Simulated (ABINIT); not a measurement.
# NbB2 (P6/mmm) in ABINIT: notebook

One crystal, NbB2, is run at these levels: PBEsol; tasks: relaxation of cell and atoms, single point.

Program: ABINIT 10.8.3 (patched build). These are calculated values, not measurements. Logs are shortened: lines on timing, memory, paths and dates and some standing lists are left out, and cuts for length are marked. The log counts tension as positive stress, the text compression.

## 1. The crystal as given

The structure is hexagonal, space group P6/mmm (No. 191). The conventional cell has a = 3.086 Å, b = 3.086 Å, c = 3.306 Å, α = 90.00°, β = 90.00°, γ = 120.00°. Nb (site symmetry 6/mmm) is surrounded by 12 B at 2.43 Å. Around B (site symmetry -6m2) lie 3 B at 1.78 Å.

## 2. Relaxation of cell and atoms, PBEsol

The input, run.abi:

```
# Pseudopotentials
pp_dirpath "./"
pseudos "Nb.upf, B.upf"

# Structure
acell 3*1.0 Angstrom
rprim
     3.0860000000     0.0000000000     0.0000000000
    -1.5430000000     2.6725543961     0.0000000000
     0.0000000000     0.0000000000     3.3060000000
ntypat 2
znucl 41 5
natom 3
typat 1 2 2
chkprim 0
chksymtnons 0
tolsym 1.0e-6
xred
            0.0            0.0            0.0
            2/3            1/3            1/2
            1/3            2/3            1/2

# Plane-wave basis
ecut 41.0
ecutsm 0.5

# k points
kptopt 1
ngkpt 8 8 6
nshiftk 1
shiftk 0.0 0.0 0.0

# Exchange and correlation
ixc -116133

# Bands and occupations
nband 14
occopt 3
tsmear 0.05 eV

# SCF cycle
nstep 80
tolvrs 1.0e-12

# Output
iomode 3
prteig 0
prtebands 0
prtwf 0
prtden 0

# Relaxation
ionmov 2
optcell 2
ntime 50
tolmxf 2.0e-5
dilatmx 1.08
```

Potentials or basis: PseudoDojo NC SR PBEsol v0.4.1 standard.

Run with:

```bash
> mpirun --bind-to none -np 4 abinit run.abi > log 2>&1
```

run.abo:

```text
.Version 10.8.3 of ABINIT
 Symmetries : space group P6/m m m (#191); Bravais hP (primitive hexag.)
================================================================================
 Values of the parameters that define the memory need of the present run
     intxc =       0    ionmov =       2      iscf =       7    lmnmax =       6
     lnmax =       6     mgfft =      40  mpssoang =       3    mqgrid =    3001
     natom =       3  nloc_mem =       1    nspden =       1   nspinor =       1
    nsppol =       1      nsym =      24    n1xccc =    2501    ntypat =       2
    occopt =       3   xclevel =       2
       mpw =        2928          nfft =       64000          nkpt =          40
================================================================================
================================================================================

--------------------------------------------------------------------------------
------------- Echo of variables that govern the present computation ------------
--------------------------------------------------------------------------------
 -outvars: echo values of preprocessed input variables --------
            acell      1.8897261259E+00  1.8897261259E+00  1.8897261259E+00 Bohr
              amu      9.29063800E+01  1.08110000E+01
          chkprim           0
      chksymtnons           0
          dilatmx      1.08000000E+00
             ecut      4.10000000E+01 Hartree
           ecutsm      5.00000000E-01 Hartree
           ionmov           2
              ixc     -116133
         kptrlatt        8    0    0      0    8    0      0    0    6
          kptrlen      3.74846074E+01
            natom           3
            nband          14
            ngfft          40      40      40
             nkpt          40
            nstep          80
             nsym          24
            ntime          50
           ntypat           2
           occopt           3
          optcell           2
           prtden           0
        prtebands           0
           prteig           0
            prtwf           0
            rprim      3.0860000000E+00  0.0000000000E+00  0.0000000000E+00
                      -1.5430000000E+00  2.6725543961E+00  0.0000000000E+00
                       0.0000000000E+00  0.0000000000E+00  3.3060000000E+00
          spgroup         191
           tolmxf      2.00000000E-05
           tolsym      1.00000000E-06
           tolvrs      1.00000000E-12
           tsmear      1.83746611E-03 Hartree
            typat      1  2  2
           xangst      0.0000000000E+00  0.0000000000E+00  0.0000000000E+00
                       1.5430000000E+00  8.9085146537E-01  1.6530000000E+00
                      -3.2574975849E-17  1.7817029307E+00  1.6530000000E+00
            xcart      0.0000000000E+00  0.0000000000E+00  0.0000000000E+00
                       2.9158474123E+00  1.6834652884E+00  3.1237172861E+00
                      -6.1557782912E-17  3.3669305768E+00  3.1237172861E+00
             xred      0.0000000000E+00  0.0000000000E+00  0.0000000000E+00
                       6.6666666667E-01  3.3333333333E-01  5.0000000000E-01
                       3.3333333333E-01  6.6666666667E-01  5.0000000000E-01
            znucl       41.00000    5.00000

================================================================================

 chkinp: Checking input parameters for consistency.

================================================================================
== DATASET  1 ==================================================================

--- !DatasetInfo
iteration_state: {dtset: 1, }
dimensions: {natom: 3, nkpt: 40, mband: 14, nsppol: 1, nspinor: 1, nspden: 1, mpw: 2928, }
cutoff_energies: {ecut:  41.0, pawecutdg:  -1.0, }
electrons: {nelect:   1.90000000E+01, charge:   0.00000000E+00, occopt:   3.00000000E+00, tsmear:   1.83746611E-03, }
meta: {optdriver: 0, ionmov: 2, optcell: 2, iscf: 7, paral_kgb: 0, }
...

 Real(R)+Recip(G) space primitive vectors, cartesian coordinates (Bohr,Bohr^-1):
 R(1)=  5.8316948  0.0000000  0.0000000  G(1)=  0.1714767  0.0990021  0.0000000
 R(2)= -2.9158474  5.0503959  0.0000000  G(2)=  0.0000000  0.1980043  0.0000000
 R(3)=  0.0000000  0.0000000  6.2474346  G(3)=  0.0000000  0.0000000  0.1600657
 Unit cell volume ucvol=  1.8400174E+02 bohr^3
 Angles (23,13,12)=  9.00000000E+01  9.00000000E+01  1.20000000E+02 degrees

 getcut: wavevector=  0.0000  0.0000  0.0000  ngfft=  40  40  40
         ecut(hartree)=     47.822   => boxcut(ratio)=   2.05673

--- Pseudopotential description ------------------------------------------------
- pspini: atom type   1  psp file is ./Nb.upf
  41.00000  13.00000  180301                  znucl, zion, pspdat
12 -116133 2 -1 1660                          pspcod,pspxc,lmax,lloc,mmax
     nproj     2     2     2

- pspini: atom type   2  psp file is ./B.upf
   5.00000   3.00000  180301                  znucl, zion, pspdat
12 -116133 1 -1 1534                          pspcod,pspxc,lmax,lloc,mmax
     nproj     2     2     0

   4.19341958E+02                                ecore*ucvol(ha*bohr**3)
--------------------------------------------------------------------------------

================================================================================

=== [ionmov= 2] Broyden-Fletcher-Goldfarb-Shanno method (forces)
================================================================================

--- Iteration: ( 1/50) Internal Cycle: (1/1)
--------------------------------------------------------------------------------

---SELF-CONSISTENT-FIELD CONVERGENCE--------------------------------------------

--- !BeginCycle
iteration_state: {dtset: 1, itime: 1, icycle: 1, }
solver: {iscf: 7, nstep: 80, nline: 4, wfoptalg: 0, }
tolerances: {tolvrs: 1.00E-12, }
...

     iter   Etot(hartree)      deltaE(h)  residm     vres2
 ETOT  1  -67.923166075913    -6.792E+01 1.408E-01 2.502E+03
 ETOT  2  -67.911262941343     1.190E-02 7.252E-02 2.628E+03
 ETOT  3  -68.209654740948    -2.984E-01 3.007E-02 1.204E+01
 ETOT  4  -68.211072186937    -1.417E-03 7.908E-03 1.211E+00
 ETOT  5  -68.211212117060    -1.399E-04 2.802E-03 4.123E-03
 ETOT  6  -68.211212194232    -7.717E-08 2.148E-03 4.744E-03
 ETOT  7  -68.211212742480    -5.482E-07 4.314E-04 4.793E-06
 ETOT  8  -68.211212743181    -7.012E-10 8.944E-04 9.861E-07
 ETOT  9  -68.211212743293    -1.121E-10 3.927E-04 3.871E-10
 ETOT 10  -68.211212743293    -5.542E-13 3.642E-04 1.196E-11
 ETOT 11  -68.211212743295    -1.265E-12 3.641E-04 7.488E-14

 At SCF step   11       vres2   =  7.49E-14 < tolvrs=  1.00E-12 =>converged.

 Cartesian components of stress tensor (hartree/bohr^3)
  sigma(1 1)= -6.24748179E-05  sigma(3 2)=  0.00000000E+00
  sigma(2 2)= -6.24748181E-05  sigma(3 1)=  0.00000000E+00
  sigma(3 3)= -6.23471816E-06  sigma(2 1)=  0.00000000E+00
[... 660 lines left out ...]
  5.10164014682702E-31  2.55082007338313E-31  0.00000000000000E+00
  6.66666666666667E-01  3.33333333333333E-01  5.00000000000000E-01
  3.33333333333333E-01  6.66666666666667E-01  5.00000000000000E-01
 Cartesian forces (fcart) [Ha/bohr]; max,rms= 6.70943E-30 3.52896E-30 (free atoms)
 -4.79244968724653E-31 -2.76692211698755E-31 -0.00000000000000E+00
 -6.23018459342049E-30 -3.59699875208381E-30 -0.00000000000000E+00
  6.70942956214514E-30  3.87369096378257E-30 -0.00000000000000E+00
 Gradient of E wrt nuclear positions in reduced coordinates (gred)
  2.80483877411916E-30 -1.14559342482691E-45  0.00000000000000E+00
  3.64629040635490E-29  4.29350437187526E-46  0.00000000000000E+00
 -3.92677428376681E-29 -5.78112780318050E-46 -0.00000000000000E+00
 Scale of Primitive Cell (acell) [bohr]
  5.85262017790875E+00  5.85262017794361E+00  6.22675210342737E+00
 Real space primitive translations (rprimd) [bohr]
  5.85262017790875E+00  0.00000000000000E+00  0.00000000000000E+00
 -2.92631008895438E+00  5.06851775281063E+00  0.00000000000000E+00
  0.00000000000000E+00  0.00000000000000E+00  6.22675210342737E+00
 Unitary Cell Volume (ucvol) [Bohr^3]=  1.84711054806897E+02
 Angles (23,13,12)= [degrees]
  9.00000000000000E+01  9.00000000000000E+01  1.19999999999803E+02
 Lengths [Bohr]
  5.85262017790875E+00  5.85262017794361E+00  6.22675210342737E+00
 Stress tensor in cartesian coordinates (strten) [Ha/bohr^3]
  6.92341828659182E-09  0.00000000000000E+00  0.00000000000000E+00
  0.00000000000000E+00  6.92322307815907E-09  0.00000000000000E+00
  0.00000000000000E+00  0.00000000000000E+00 -8.42796749923880E-09
 Total energy (etotal) [Ha]= -6.82112522008637E+01

 Difference of energy with previous step (new-old):
           Absolute (Ha)=-5.01558E-10
           Relative     =-7.35301E-12

 At Broyd/MD step   7, gradients are converged :
  max grad (force/stress) = 8.4280E-07 < tolmxf= 2.0000E-05 ha/bohr (free atoms)

================================================================================

 ----iterations are completed or convergence reached----

 Mean square residual over all n,k,spin=   14.557E-11; max=  65.259E-09
 reduced coordinates (array xred) for    3 atoms
       0.000000000000      0.000000000000      0.000000000000
       0.666666666667      0.333333333333      0.500000000000
       0.333333333333      0.666666666667      0.500000000000
 rms dE/dt=  1.7960E-29; max dE/dt=  3.3658E-29; dE/dt below (all hartree)
    1       0.000000000000      0.000000000000      0.000000000000
    2       0.000000000000      0.000000000000      0.000000000000
    3      -0.000000000000      0.000000000000      0.000000000000

 cartesian coordinates (angstrom) at end:
    1      0.00000000000000     0.00000000000000     0.00000000000000
    2      1.54853661005964     0.89404802867502     1.64752765442034
    3     -0.00000000000000     1.78809605735005     1.64752765442034

 cartesian forces (hartree/bohr) at end:
    1     -0.00000000000000    -0.00000000000000    -0.00000000000000
    2     -0.00000000000000    -0.00000000000000    -0.00000000000000
    3      0.00000000000000     0.00000000000000    -0.00000000000000
 frms,max,avg= 3.5289558E-30 6.7094296E-30   0.000E+00  0.000E+00  0.000E+00 h/b

 cartesian forces (eV/Angstrom) at end:
    1     -0.00000000000000    -0.00000000000000    -0.00000000000000
    2     -0.00000000000000    -0.00000000000000    -0.00000000000000
    3      0.00000000000000     0.00000000000000    -0.00000000000000
 frms,max,avg= 1.8146620E-28 3.4501274E-28   0.000E+00  0.000E+00  0.000E+00 e/A
 length scales=  5.852620177909  5.852620177944  6.226752103427 bohr
              =  3.097073220119  3.097073220138  3.295055308841 angstroms
 Fermi (or HOMO) energy (hartree) =   0.57134   Average Vxc (hartree)=  -0.49644
 Eigenvalues (hartree) for nkpt=  40  k points:
 kpt#   1, nband= 14, wtk=  0.00260, kpt=  0.0000  0.0000  0.0000 (reduced coord)
  -1.47549   -0.60139   -0.58532   -0.58532    0.04171    0.40713    0.40713    0.40912
   0.45417    0.61558    0.61558    0.68675    0.68675    0.72641
      occupation numbers for kpt#   1
   2.00000    2.00000    2.00000    2.00000    2.00000    2.00000    2.00000    2.00000
   2.00000    0.00000    0.00000    0.00000    0.00000    0.00000
 prteigrs : prtvol=0 or 1, do not print more k-points.

--- !EnergyTerms
iteration_state     : {dtset: 1, itime: 7, icycle: 1, }
comment             : Components of total free energy in Hartree
kinetic             :  2.23784740869369E+01
hartree             :  7.83655138851604E+00
xc                  : -1.55504811694861E+01
Ewald energy        : -5.72349004877627E+01
psp_core            :  2.27025912703348E+00
local_psp           : -3.57758883034964E+01
non_local_psp       :  7.86526152386035E+00
internal            : -6.82107238343985E+01
'-kT*entropy'       : -5.28366465241416E-04
total_energy        : -6.82112522008637E+01
total_energy_eV     : -1.85612272995972E+03
band_energy         : -2.78160122886150E+00
...

 Cartesian components of stress tensor (hartree/bohr^3)
  sigma(1 1)=  6.92341829E-09  sigma(3 2)=  0.00000000E+00
  sigma(2 2)=  6.92322308E-09  sigma(3 1)=  0.00000000E+00
  sigma(3 3)= -8.42796750E-09  sigma(2 1)=  0.00000000E+00

-Cartesian components of stress tensor (GPa)         [Pressure= -5.3141E-05 GPa]
- sigma(1 1)=  2.03693998E-04  sigma(3 2)=  0.00000000E+00
- sigma(2 2)=  2.03688255E-04  sigma(3 1)=  0.00000000E+00
- sigma(3 3)= -2.47959365E-04  sigma(2 1)=  0.00000000E+00

== END DATASET(S) ==============================================================
================================================================================

 -outvars: echo values of variables after computation  --------
            acell      5.8526201779E+00  5.8526201779E+00  6.2267521034E+00 Bohr
           etotal     -6.8211252201E+01
            fcart     -4.7924496872E-31 -2.7669221170E-31 -0.0000000000E+00
                      -6.2301845934E-30 -3.5969987521E-30 -0.0000000000E+00
                       6.7094295621E-30  3.8736909638E-30 -0.0000000000E+00
            rprim      1.0000000000E+00  0.0000000000E+00  0.0000000000E+00
                      -5.0000000000E-01  8.6602540379E-01  0.0000000000E+00
                       0.0000000000E+00  0.0000000000E+00  1.0000000000E+00
           strten      6.9234182866E-09  6.9232230782E-09 -8.4279674992E-09
                       0.0000000000E+00  0.0000000000E+00  0.0000000000E+00
           xangst      1.1850114808E-30  6.8416669743E-31  0.0000000000E+00
                       1.5485366101E+00  8.9404802868E-01  1.6475276544E+00
                      -1.5089550343E-16  1.7880960574E+00  1.6475276544E+00
             xred      5.1016401468E-31  2.5508200734E-31  0.0000000000E+00
                       6.6666666667E-01  3.3333333333E-01  5.0000000000E-01
                       3.3333333333E-01  6.6666666667E-01  5.0000000000E-01
 Calculation completed.
```

Wall time 62 s (4 MPI ranks of Arm Neoverse V2, shared host); peak memory 0.32 GiB.

What came out:

| Item | Value |
| --- | --- |
| Free energy | -1856.1227 eV |
| Relaxed volume | 9.12 Å³/atom |
| Relaxed cell | a = 3.097 Å, b = 3.097 Å, c = 3.295 Å, α = 90.00°, β = 90.00°, γ = 120.00° |
| Space group after relaxing (to 0.05 Å) | P6/mmm (No. 191) |
| Energy gained by relaxing | 0.4 meV/atom |
| Ionic steps | 7 |
| Pressure after relaxing | 0.0 GPa |
| Band gap on the k mesh | none (metal or under the smearing width) |

Step by step:
```csv
step,energy change (eV),largest force (eV/Å),pressure (GPa),volume (Å³)
1,0.0000,0.0000,1.29,27.27
2,-0.0007,0.0000,0.06,27.37
3,-0.0009,0.0000,-0.22,27.40
4,-0.0011,0.0000,-0.22,27.39
5,-0.0011,0.0000,-0.07,27.38
6,-0.0011,0.0000,0.00,27.37
7,-0.0011,0.0000,0.00,27.37
```

Final structure:
```yaml
crystal:
  lattice:
    - [3.09707, 0.00000, 0.00000]
    - [-1.54854, 2.68214, 0.00000]
    - [0.00000, 0.00000, 3.29506]
  atoms:
    - { symbol: Nb, position: [0.00000, 0.00000, 0.00000] }
    - { symbol: B, position: [0.66667, 0.33333, 0.50000] }
    - { symbol: B, position: [0.33333, 0.66667, 0.50000] }
```

## 3. Single point, PBEsol (cell relaxed)

The input, run.abi:

```
pp_dirpath "./"
pseudos "Nb.upf, B.upf"

acell 3*1.0 Angstrom
rprim
     3.0970732200     0.0000000000     0.0000000000
    -1.5485366100     2.6821440900     0.0000000000
     0.0000000000     0.0000000000     3.2950553100
ntypat 2
znucl 41 5
natom 3
typat 1 2 2
xcart
     0.0000000000     0.0000000000     0.0000000000
     2.9263101161     1.6895059021     3.1133760507
    -0.0000000293     3.3790118548     3.1133760507
chkprim 0
chksymtnons 0
tolsym 1.0e-6

ecut 41.0

kptopt 1
ngkpt 8 8 6
nshiftk 1
shiftk 0.0 0.0 0.0

ixc -116133

nband 14
occopt 3
tsmear 0.05 eV

nstep 100
tolvrs 1.0e-10

iomode 3
prtwf 0
prtden 0
prteig 0
prtebands 0
enunit 1
```

Potentials or basis: PseudoDojo NC SR PBEsol v0.4.1 standard.

Run with:

```bash
> mpirun --bind-to none -np 4 abinit run.abi > log 2>&1
```

Run time: 9.6 s. Hardware: 4 MPI ranks of Arm Neoverse V2, shared host; peak memory 0.28 GiB.

Results (log left out):

```yaml
Free_energy: -1856.1228 eV
Pressure: 0.0 GPa
Band_gap_on_the_k_mesh: none (metal or under the smearing width)
Valence_electrons_inside_the_program's_atomic_spheres: Nb 9.48; B 2.78
```

Levels at points of the mesh, in eV from the Fermi level:
```
           k point  band 7  band 8  band 9  band 10  band 11  band 12
(0.00, 0.00, 0.00)   -4.47   -4.41   -3.19     1.20     1.20     3.14
(0.50, 0.00, 0.00)   -5.30   -4.60   -4.35     0.27     1.70     2.50
(0.00, 0.00, 0.50)   -2.06   -2.06   -1.90    -1.90    -1.27    -1.27
(0.50, 0.00, 0.50)   -6.40   -5.95   -3.51     2.16     2.89     3.52
```
